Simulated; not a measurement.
# MgTe (P6_3mc): notebook

One crystal, MgTe, is run at these levels: PBE, LDA, PBEsol; tasks: single point, relaxation of cell and atoms.

Program: an electronic-structure code. These are calculated values, not measurements. Logs are shortened: lines on timing, memory, paths and dates and some standing lists are left out, and cuts for length are marked.

## 1. The crystal as given

It takes space group P6_3mc (No. 186, hexagonal). Conventional cell: a = 4.520 Å, b = 4.520 Å, c = 7.330 Å, α = 90.00°, β = 90.00°, γ = 120.00°. Te (site symmetry 3m) is surrounded by 4 Mg at 2.74 to 2.82 Å. Mg (site symmetry 3m) is surrounded by 4 Te at 2.74 to 2.82 Å.

## 2. Single point, PBE

input.yaml

```yaml
crystal:
  lattice:
    - [4.52, 0.0, 0.0]
    - [-2.26, 3.9144348251, 0.0]
    - [0.0, 0.0, 7.33]
  atoms:
    - { symbol: Te, position: [0.6666666667, 0.3333333333, 0.885] }
    - { symbol: Te, position: [0.3333333333, 0.6666666667, 0.385] }
    - { symbol: Mg, position: [0.6666666667, 0.3333333333, 0.5] }
    - { symbol: Mg, position: [0.3333333333, 0.6666666667, 0.0] }
hamiltonian:
  xc: pbe
  pseudopotentials: { kind: paw }
kpoints:
  mp_grid: { grid: [7, 7, 4] }
scf:
  occupations: { method: gaussian, width: 0.011 }
output:
  forces: true
  stress: true
  eigenvalues: true
```

Potentials or basis: built-in PAW.

Run with:

```sh
dft run input.yaml --threads 2 --pin off --max-ram 5632MiB --backend cpu --events-out ev --progress --plain --runs-dir out
```

The program printed:

```text
Warning: RAYON_NUM_THREADS=2 ignored (pool sized by the plan → 2); use --threads N
Engine: dft, aarch64-unknown-linux-gnu
Pseudopotentials: kind: paw
Pseudopotential: Te, paw, valence charge 16, recommended cutoff 420 eV (normal), Te.paw
Pseudopotential: Mg, paw, valence charge 10, recommended cutoff 420 eV (normal), Mg.paw
Functional definition: PBE
  parameter kappa = 0.804
  parameter beta = 0.06672455060314922
  exchange = pbe_x(kappa = kappa, mu = beta*pi^2/3)
  correlation = pbe_c(beta = beta)
Crystal: 4 atoms, lattice volume = 129.691 Å³
Basis set: ecut = 420 eV, 2539 PW (Γ), exchange–correlation on 64×64×100 points (8 copies of the dense FFT grid, shifted against one another)
Bands: 32, of which v1, the nominal top of the filled ones, is band 26 counted from 1 (25 counted from 0)
Symmetry: 12 space group operations
Space group: P63mc (ITA 186), of the structure as read, at distance tolerance 5.1e-5 Å
k-points: 24 of 196 (time reversal used)
Non-local potential: Te, projectors of the file, l = 0: 2, l = 1: 2, l = 2: 2, l = 3: 2
Non-local potential: Mg, projectors of the file, l = 0: 3, l = 1: 2, l = 2: 1
PAW form: soft (Blöchl's): semilocal exchange-correlation on the pseudo side does not see the compensation charge
PAW one-centre angular grid: Te, 590 points (default); XC on 64 Gauss nodes
PAW one-centre angular grid: Mg, 110 points (default); XC on 64 Gauss nodes
Initial density: superposition of atomic densities (neutral atoms: chi_scale 0, normalization atom), corrected by the library's trained network
Initial wavefunctions: pseudopotential atomic-orbital guess
Functional: x = pbe(κ = 0.804, μ = 0.2195149727645171), c = pbe(β = 0.06672455060314922)
SCF iter   1: F=—  HF=-17810.982307 eV  |F-HF|=—  |Δ(HF+E_count)|=         —  Δρ=7.98e-4  dr2=1.41e-3  ethr=1.77e-3  ⟨swp⟩=8.5  Hψ=3665  notcnv=0
preconditioner: auto → Resta (q_TF=auto, 2.343 Å⁻¹)  ε∞=3.2  [insulator: Δε(μ)=2.552 eV  Ē_g=8.712 eV  σ=0.011 eV  W_gap=1.00  n_scr=22 (ndim 8)  ℏωp=13.0 eV  f_vac=0.097  D(μ)=0.00/eV (n_scr^D=0)  ε∞_Penn≈3.2]
SCF iter   2: F=—  HF=-17810.979320 eV  |F-HF|=—  |Δ(HF+E_count)|=   2.99e-3  Δρ=5.27e-4  dr2=7.73e-4  ethr=2.71e-6  ⟨swp⟩=3.5  Hψ=2041  notcnv=0  defer=39
SCF iter   3: F=—  HF=-17810.979159 eV  |F-HF|=—  |Δ(HF+E_count)|=   1.62e-4  Δρ=1.66e-4  dr2=4.25e-5  ethr=1.49e-6  ⟨swp⟩=3.0  Hψ=1410  notcnv=0  defer=15
automatic band count: iteration 3 solves 31 bands in place of 32: the levels show a gap, and the empty bands left out lie too high to hold charge; the band table lists the bands solved (type scf.n_extra_bands for more)
SCF iter   4: F=—  HF=-17810.979224 eV  |F-HF|=—  |Δ(HF+E_count)|=   6.56e-5  Δρ=9.69e-5  dr2=1.14e-5  ethr=8.17e-8  ⟨swp⟩=2.6  Hψ=1151  notcnv=0  defer=15
SCF iter   5: F=—  HF=-17810.979225 eV  |F-HF|=—  |Δ(HF+E_count)|=   8.24e-7  Δρ=3.12e-5  dr2=1.67e-6  ethr=2.19e-8  ⟨swp⟩=2.1  Hψ=1283  notcnv=0  defer=15
SCF iter   6: F=-17810.979225 eV  HF=-17810.979225 eV  |F-HF|=5.32e-9  |Δ(HF+E_count)|=   1.82e-7  Δρ=4.49e-6  dr2=4.72e-8  ethr=1.92e-10  ⟨swp⟩=6.5  Hψ=3664  notcnv=0
SCF 1 converged in 6 iterations: F = -17810.979225 eV  dr2 = 4.72e-8
SCF converged after 6 iterations
Free energy (F): -17810.979225 eV
Harris-Foulkes:  -17810.979225 eV  (|F-HF|=5.32e-9)
Internal energy: -17810.979225 eV  (E = F + TS)
E sigma→0 (E₀):  -17810.979225 eV
Fermi energy:    6.098973 eV
--- Per-component energies (eV) ---
  E_band       = -1316.428729
  E_kinetic    = 514.203671
  E_local      = -6541.866257  (includes V_loc(G=0)·N_el)
  E_nonlocal   = -428.060272
  E_hartree    = 3121.246825
  E_xc         = -307.269431
  E_vxc        = -284.087150  (∫ρ·V_xc dr)
  E_paw        = -9911.327297  (= ΣΔE_a)
  E_vpaw       = -819.128888  (= ΣTr[D̂ρ^β])
  E_aug_tail   = -0.000399  (compensation charges beyond the density's cutoff)
  E_ewald      = -4257.906065
  E_smearing   = -0.000000  (= −TS)
  E_closure    = 0.000000  (closes the sum)
  Σ components = -17810.979225   (vs F -17810.979225, Δ=0.00e0)
--- Forces (eV/Å), atoms counted from 1 ---
  atom   1  Te     0.00000000    -0.00000000    -0.23336498
  atom   2  Te     0.00000000    -0.00000000    -0.23336498
  atom   3  Mg     0.00000000     0.00000000     0.23336517
  atom   4  Mg     0.00000000    -0.00000000     0.23336517
  max |Σ_I F_I| component: 3.81e-7 eV/Å
--- Stress (GPa, compression-positive) ---
        2.865995      -0.000000       0.000000
       -0.000000       2.865995      -0.000000
       -0.000000      -0.000000       1.490944
  P = ⅓ Tr σ = 2.4076 GPa (24.076 kbar)
--- Band table (eV; the first three rows and the last of 24) ---
  k-point 0: bands = ["-70.3201", "-70.3201", "-37.0789", "-37.0787", "-37.0729", "-37.0729", "-37.0729", "-37.0729", "-30.3977", "-30.3977", "-30.3977", "-30.3977", "-30.3912", "-30.3910", "-30.3853", "-30.3853", "-30.3848", "-30.3848", "-5.6395", "-4.9837", "1.4140", "4.1660", "4.1660", "4.6668", "4.6668", "4.8182", "7.3798", "7.7332", "10.0361", "10.0361", "10.4537"]
  k-point 1: bands = ["-70.3201", "-70.3201", "-37.0788", "-37.0787", "-37.0729", "-37.0729", "-37.0729", "-37.0729", "-30.3977", "-30.3977", "-30.3977", "-30.3977", "-30.3912", "-30.3910", "-30.3852", "-30.3852", "-30.3848", "-30.3848", "-5.5570", "-5.0965", "1.7721", "3.9907", "4.2328", "4.2328", "4.5862", "4.5862", "7.8975", "8.0782", "10.0642", "10.0642", "10.2188"]
  k-point 2: bands = ["-70.3201", "-70.3201", "-37.0788", "-37.0788", "-37.0729", "-37.0729", "-37.0729", "-37.0729", "-30.3977", "-30.3977", "-30.3977", "-30.3977", "-30.3911", "-30.3911", "-30.3850", "-30.3850", "-30.3850", "-30.3850", "-5.3415", "-5.3415", "2.7264", "2.7264", "4.4027", "4.4027", "4.4027", "4.4027", "8.2754", "8.2754", "10.2828", "10.2828", "10.2828"]
  k-point 23: bands = ["-70.3201", "-70.3201", "-37.0787", "-37.0787", "-37.0730", "-37.0730", "-37.0730", "-37.0730", "-30.3980", "-30.3980", "-30.3975", "-30.3975", "-30.3906", "-30.3906", "-30.3851", "-30.3851", "-30.3850", "-30.3850", "-4.8410", "-4.8410", "1.6387", "1.6387", "2.8012", "2.8012", "4.0932", "4.0932", "8.6676", "8.6676", "10.0192", "10.0192", "11.1174"]
```

Wall time 4 s (2 threads of Arm Neoverse V2, shared host); peak memory 0.36 GiB.

Results:

```yaml
Free_energy: -17810.9792 eV
Pressure: 2.4 GPa
Largest_force: 0.233 eV/Å
Band_gap_on_the_k_mesh: 2.56 eV, direct
```

Forces in eV/Å, atoms in the order of the input:
```
Te   0.000  0.000 -0.233
Te   0.000  0.000 -0.233
Mg   0.000  0.000  0.233
Mg   0.000  0.000  0.233
```

Stress tensor (GPa, compression positive):
```
2.87 0.00 0.00
0.00 2.87 0.00
0.00 0.00 1.49
```

Caveat: odd divisions of the mesh miss points on the zone boundary, where band edges often lie, so the gap on the mesh can be too wide; spin-orbit coupling is left out, which moves the levels of the heavy elements. A hybrid or GW would open this gap; PBE tends to underestimate it.

## 3. Relaxation of cell and atoms, PBE

input.yaml: that of step 2 with these lines changed.

```diff
@@ -16,3 +16,3 @@
 scf:
-  occupations: { method: gaussian, width: 0.011 }
+  occupations: { method: fermi_dirac, width: 0.05 }
 output:
@@ -21 +21,5 @@
   eigenvalues: true
+relax:
+  f_tol: 0.01
+  max_steps: 40
+  cell: { stress_tol: 0.05 }
```

Potentials or basis: built-in PAW.

Run with:

```sh
dft run input.yaml --threads 2 --pin off --max-ram 5632MiB --backend cpu --events-out ev --progress --plain --runs-dir out
```

The program printed:

```text
Warning: RAYON_NUM_THREADS=2 ignored (pool sized by the plan → 2); use --threads N
[... 9 set-up lines as earlier in the session ...]
Crystal: 4 atoms, lattice volume = 129.691 Å³
Basis set: ecut = 420 eV, 2539 PW (Γ), exchange–correlation on 64×64×100 points (8 copies of the dense FFT grid, shifted against one another)
Bands: 32, of which v1, the nominal top of the filled ones, is band 26 counted from 1 (25 counted from 0)
[... 2 set-up lines as earlier in the session ...]
k-points: 24 of 196 (time reversal used)
[... 8 set-up lines as earlier in the session ...]
SCF iter   1: F=—  HF=-17810.982291 eV  |F-HF|=—  |Δ(HF+E_count)|=         —  Δρ=7.98e-4  dr2=1.41e-3  ethr=1.77e-3  ⟨swp⟩=7.8  Hψ=3550  notcnv=0
preconditioner: auto → Resta (q_TF=auto, 2.343 Å⁻¹)  ε∞=3.2  [insulator: Δε(μ)=2.552 eV  Ē_g=8.712 eV  σ=0.050 eV  W_gap=1.00  n_scr=22 (ndim 8)  ℏωp=13.0 eV  f_vac=0.097  D(μ)=0.00/eV (n_scr^D=0)  ε∞_Penn≈3.2]
SCF iter   2: F=—  HF=-17810.979324 eV  |F-HF|=—  |Δ(HF+E_count)|=   2.97e-3  Δρ=5.28e-4  dr2=7.75e-4  ethr=2.71e-6  ⟨swp⟩=3.6  Hψ=1963  notcnv=0  defer=2
SCF iter   3: F=—  HF=-17810.979161 eV  |F-HF|=—  |Δ(HF+E_count)|=   1.64e-4  Δρ=1.66e-4  dr2=4.27e-5  ethr=1.49e-6  ⟨swp⟩=3.0  Hψ=1306  notcnv=0  defer=3
SCF iter   4: F=—  HF=-17810.979224 eV  |F-HF|=—  |Δ(HF+E_count)|=   6.38e-5  Δρ=9.70e-5  dr2=1.14e-5  ethr=8.21e-8  ⟨swp⟩=2.7  Hψ=1156  notcnv=0  defer=3
SCF iter   5: F=—  HF=-17810.979225 eV  |F-HF|=—  |Δ(HF+E_count)|=   8.11e-7  Δρ=3.15e-5  dr2=1.71e-6  ethr=2.20e-8  ⟨swp⟩=2.0  Hψ=1280  notcnv=0  defer=3
SCF iter   6: F=-17810.979225 eV  HF=-17810.979225 eV  |F-HF|=4.75e-9  |Δ(HF+E_count)|=   1.67e-7  Δρ=4.46e-6  dr2=4.69e-8  ethr=1.92e-10  ⟨swp⟩=8.5  Hψ=4293  notcnv=0
SCF 1 converged in 6 iterations: F = -17810.979225 eV  dr2 = 4.69e-8
relax step   1: F+E_penalty+E_count = -17810.97922527 eV  Δ(F+E_penalty+E_count) = +0.000e0 eV  max|allowed force component| = 2.334e-1 eV/Å  Δτ_max = 0.0000 Å  P = +2.408 GPa  Ω = 129.691 Å³  (6 SCF iters, dr2 threshold 1.00e-7 eV, accepted)
Crystal: 4 atoms, lattice volume = 141.734 Å³
Basis set: ecut = 420 eV, 2779 PW (Γ), exchange–correlation on 64×64×100 points (8 copies of the dense FFT grid, shifted against one another)
Initial density: handed on by an earlier stage of this run
[... 39 lines left out ...]
SCF iter   3: F=—  HF=-17811.051100 eV  |F-HF|=—  |Δ(HF+E_count)|=   1.06e-3  Δρ=2.05e-5  dr2=3.42e-8  ethr=1.18e-9  ⟨swp⟩=3.4  Hψ=1321  notcnv=0
SCF iter   4: F=—  HF=-17811.051123 eV  |F-HF|=—  |Δ(HF+E_count)|=   2.28e-5  Δρ=2.72e-6  dr2=6.11e-9  ethr=6.57e-11  ⟨swp⟩=2.5  Hψ=1247  notcnv=0
SCF iter   5: F=—  HF=-17811.051123 eV  |F-HF|=—  |Δ(HF+E_count)|=   3.26e-7  Δρ=6.17e-7  dr2=1.27e-9  ethr=1.17e-11  ⟨swp⟩=2.0  Hψ=960  notcnv=0
SCF iter   6: F=—  HF=-17811.051123 eV  |F-HF|=—  |Δ(HF+E_count)|=   6.87e-9  Δρ=1.34e-7  dr2=4.19e-11  ethr=2.45e-12  ⟨swp⟩=2.0  Hψ=960  notcnv=0
SCF iter   7: F=-17811.051123 eV  HF=-17811.051123 eV  |F-HF|=7.28e-12  |Δ(HF+E_count)|=  2.15e-10  Δρ=5.03e-8  dr2=2.12e-12  ethr=1.00e-12  ⟨swp⟩=5.4  Hψ=2778  notcnv=0
SCF 5 converged in 7 iterations: F = -17811.051123 eV  dr2 = 2.12e-12
relax step   5: F+E_penalty+E_count = -17811.05112340 eV  Δ(F+E_penalty+E_count) = -6.347e-4 eV  max|allowed force component| = 3.021e-3 eV/Å  Δτ_max = 0.0000 Å  P = -0.028 GPa  Ω = 138.055 Å³  stress off target by 3.82e-2 GPa  SCF on the basis re-selected at this cell (its energy is not comparable with the rows above)  (7 SCF iters)
basis re-selected at this cell: Δ(F+E_penalty+E_count) = -6.347e-4 eV, ΔP = -0.002 GPa vs the last step (what re-selecting the basis moved, of the pressure what is left beyond the Pulay correction that the steps carried, after the strain that the cell walked since its last selection, with what the two solves' SCF thresholds leave and, on support functions, any second-order correction that the steps lacked; it is no measure of the basis error at this ecutwfc). The dense FFT grid was sized anew with the basis: this SCF ran on 32×32×54 points, the steps before it on 32×32×50, so part of this shift can come from that change (see relax.cell in the input reference). This SCF's stress stands 3.82e-2 GPa from its target on what of the cell is left free (relax.cell.stress_tol is 5.00e-2 GPa) and its largest allowed force component is 3.02e-3 eV/Å (relax.f_tol is 1.00e-2 eV/Å): within both
SCF converged after 7 iterations
Free energy (F): -17811.051123 eV
Harris-Foulkes:  -17811.051123 eV  (|F-HF|=7.28e-12)
Internal energy: -17811.051123 eV  (E = F + TS)
E sigma→0 (E₀):  -17811.051123 eV
Fermi energy:    5.346011 eV
--- Per-component energies (eV) ---
  E_band       = -1347.053188
  E_kinetic    = 511.967401
  E_local      = -6683.477110  (includes V_loc(G=0)·N_el)
  E_nonlocal   = -428.298145
  E_hartree    = 3177.648731
  E_xc         = -306.073072
  E_vxc        = -282.475073  (∫ρ·V_xc dr)
  E_paw        = -9911.727583  (= ΣΔE_a)
  E_vpaw       = -820.067435  (= ΣTr[D̂ρ^β])
  E_aug_tail   = -0.000341  (compensation charges beyond the density's cutoff)
  E_ewald      = -4171.091004
  E_smearing   = -0.000000  (= −TS)
  E_closure    = 0.000000  (closes the sum)
  Σ components = -17811.051123   (vs F -17811.051123, Δ=0.00e0)
--- Forces (eV/Å), atoms counted from 1 ---
  atom   1  Te     0.00000000     0.00000000     0.00302136
  atom   2  Te     0.00000000     0.00000000     0.00302136
  atom   3  Mg     0.00000000     0.00000000    -0.00302031
  atom   4  Mg    -0.00000000    -0.00000000    -0.00302031
  max |Σ_I F_I| component: 2.09e-6 eV/Å
--- Stress (GPa, compression-positive) ---
       -0.022830       0.000000       0.000000
       -0.000000      -0.022830       0.000000
        0.000000       0.000000      -0.038237
  P = ⅓ Tr σ = -0.0280 GPa (-0.280 kbar)
--- Band table (eV; the first three rows and the last of 24) ---
  k-point 0: bands = ["-71.0376", "-71.0376", "-37.7925", "-37.7924", "-37.7916", "-37.7916", "-37.7916", "-37.7916", "-30.9643", "-30.9642", "-30.9637", "-30.9637", "-30.9637", "-30.9637", "-30.9566", "-30.9566", "-30.9563", "-30.9563", "-6.0211", "-5.4535", "0.9699", "3.6478", "3.6478", "4.1111", "4.1111", "4.1125", "6.4841", "7.0609", "9.3908", "9.3908", "9.7399", "10.3420"]
  k-point 1: bands = ["-71.0376", "-71.0376", "-37.7925", "-37.7924", "-37.7916", "-37.7916", "-37.7916", "-37.7916", "-30.9643", "-30.9642", "-30.9637", "-30.9637", "-30.9637", "-30.9637", "-30.9566", "-30.9566", "-30.9564", "-30.9564", "-5.9486", "-5.5494", "1.2951", "3.3390", "3.7098", "3.7098", "4.0367", "4.0367", "7.1754", "7.2081", "9.4270", "9.4270", "9.4998", "10.0649"]
  k-point 2: bands = ["-71.0376", "-71.0376", "-37.7925", "-37.7925", "-37.7916", "-37.7916", "-37.7916", "-37.7916", "-30.9642", "-30.9642", "-30.9637", "-30.9637", "-30.9637", "-30.9637", "-30.9565", "-30.9565", "-30.9565", "-30.9565", "-5.7604", "-5.7604", "2.1691", "2.1691", "3.8670", "3.8670", "3.8670", "3.8670", "7.5109", "7.5109", "9.6469", "9.6469", "9.6469", "9.6469"]
  k-point 23: bands = ["-71.0376", "-71.0376", "-37.7924", "-37.7924", "-37.7917", "-37.7917", "-37.7917", "-37.7917", "-30.9642", "-30.9642", "-30.9636", "-30.9636", "-30.9635", "-30.9635", "-30.9565", "-30.9565", "-30.9564", "-30.9564", "-5.3332", "-5.3332", "1.2419", "1.2419", "2.3957", "2.3957", "3.4856", "3.4856", "7.9648", "7.9648", "9.3290", "9.3290", "10.3333", "10.3333"]
--- Relaxed structure (4 steps of the walk, 4 accepted, 1 SCFs on fresh bases) ---
  F+E_penalty+E_count = -17811.05112340 eV   max|allowed force component| = 3.021e-3 eV/Å   (the final SCF, on the basis selected at the relaxed cell)
  cell:  # Å, volume = 138.0548 Å³
    - [4.6083607532782445, 0.0, -2.2930516214759066e-34]
    - [-2.3041803766391222, 3.9909574821421505, 3.158411358199539e-18]
    - [2.0452295601740722e-33, 5.914303415434807e-18, 7.5063348644006584]
  atoms:
    - { symbol: Te, position: [0.6666666666666666, 0.3333333333333333, 0.880579861280905] }
    - { symbol: Te, position: [0.3333333333333333, 0.6666666666666666, 0.38057986128090493] }
    - { symbol: Mg, position: [0.6666666666666666, 0.3333333333333333, 0.5044201387190951] }
    - { symbol: Mg, position: [0.3333333333333333, 0.6666666666666666, 0.0044201387190950635] }
```

It took 24 s on 2 threads of Arm Neoverse V2, shared host; peak memory 0.4 GiB.

What came out:

```yaml
Free_energy: -17811.0511 eV
Relaxed_volume: 34.51 Å³/atom
Relaxed_cell: a = 4.608 Å, b = 4.608 Å, c = 7.506 Å, α = 90.00°, β = 90.00°, γ = 120.00°
Space_group_after_relaxing_to_0.05_Å: P6_3mc (No. 186)
Energy_gained_by_relaxing: 18.0 meV/atom
Ionic_steps: 5
Pressure_after_relaxing: 0.0 GPa
Largest_force_after_relaxing: 0.003 eV/Å
Band_gap_on_the_k_mesh: 2.37 eV, direct
```

Forces on the atoms (eV/Å):
```
Te   0.000  0.000  0.003
Te   0.000  0.000  0.003
Mg   0.000  0.000 -0.003
Mg   0.000  0.000 -0.003
```

Step by step:
```csv
step,energy change (eV),largest force (eV/Å),volume (Å³)
1,0.0000,0.2334,129.69
2,-0.0587,0.0771,141.73
3,-0.0710,0.0033,138.36
4,-0.0713,0.0030,138.05
5,-0.0719,0.0030,138.05
```

Final structure:
```
CELL_PARAMETERS angstrom
4.60836 0.00000 0.00000
-2.30418 3.99096 0.00000
0.00000 0.00000 7.50633
ATOMIC_POSITIONS crystal
Te 0.66667 0.33333 0.88058
Te 0.33333 0.66667 0.38058
Mg 0.66667 0.33333 0.50442
Mg 0.33333 0.66667 0.00442
```

Levels at points of the mesh, in eV from the valence-band top:
```csv
k point,band 24,band 25,band 26,band 27,band 28,band 29
"(0.00, 0.00, 0.00)",0.00,0.00,0.00,2.37,2.95,5.28
"(0.00, 0.00, -0.50)",-0.25,-0.25,-0.25,3.40,3.40,5.53
```

Caveat: odd divisions of the mesh miss points on the zone boundary, where band edges often lie, so the gap on the mesh can be too wide; the plane-wave basis is chosen anew once the cell has moved, so the energies of steps on either side of that aren't comparable; spin-orbit coupling is left out, which moves the levels of the heavy elements. PBE usually gives volumes a little too large and moduli too small.

[end of part 1 of 2]
